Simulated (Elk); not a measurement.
Band structure of HfCo

```
Hf Co
1.0
     3.16400    0.00000    0.00000
     0.00000    3.16400    0.00000
     0.00000    0.00000    3.16400
Hf Co
1 1
Cartesian
  1.5820 1.5820 1.5820
  0.0000 0.0000 0.0000
```

Atom numbers follow the list: Hf1, Co2.

The cell comes from COD entry 1525530, which wasn't checked; take it as a given geometry.

Runs of this kind can end on a higher state of the open shell or of the magnetic order, so this needn't be the ground state of the method.

Spin–orbit coupling is left out, though it moves levels of the heavy atoms by tenths of an eV or more.

Theory: DFT, PBE, all-electron APW+lo, Dirac cores, scalar-relativistic bands (Elk 11.2.3 with local patches).

Settings: a Γ-centred 9×9×9 k mesh, Fermi–Dirac smearing of 0.0272 eV, R·Kmax = 8 on the mean sphere radius, lmax = 10, spin-polarised from start moments Co2 up, ending with a cell moment of 0.33 μB; no run of a second program bears this one out, and levels, gaps and moments can depend on Elk's basis and start.

Points in fractions of the reciprocal vectors of this cell: Γ (0, 0, 0), X (0, 0.5, 0), M (0.5, 0.5, 0), R (0.5, 0.5, 0.5). The path joins them by straight lines in the order Γ–X–M–Γ–R–X–R–M; legs that retrace an earlier one aren't tabulated. Energies are in eV from the Fermi level.

Question: List the spin-up levels at R between -20 and 10 eV.

Answer: -11.96 (×4), -11.92 (×3), -2.48 (×3), -2.17 (×3), -1.00 (×2), 4.65, 6.81 (×2), 7.89 (×3).

Question: List the spin-up levels at X between -20 and 10 eV.

Answer: -11.99, -11.97, -11.95 (×2), -11.94, -11.91 (×2), -4.69, -3.75, -2.43, -1.57 (×2), -1.21, -0.66, -0.44, 1.44 (×2), 4.81, 6.74.

Question: List the spin-up levels at M between -20 and 10 eV.

Answer: -11.98 (×2), -11.94 (×3), -11.92 (×2), -4.73, -3.98, -2.40 (×2), -1.01, -0.60, 0.66 (×2), 1.53, 4.11 (×2), 6.60, 9.15.

Question: What is the band gap?

Answer: none: bands cross the Fermi level, a metal.

Run time: the Elk run behind this (2 atoms in its input) took 2.2 min (wall time) on one thread (processor not recorded).
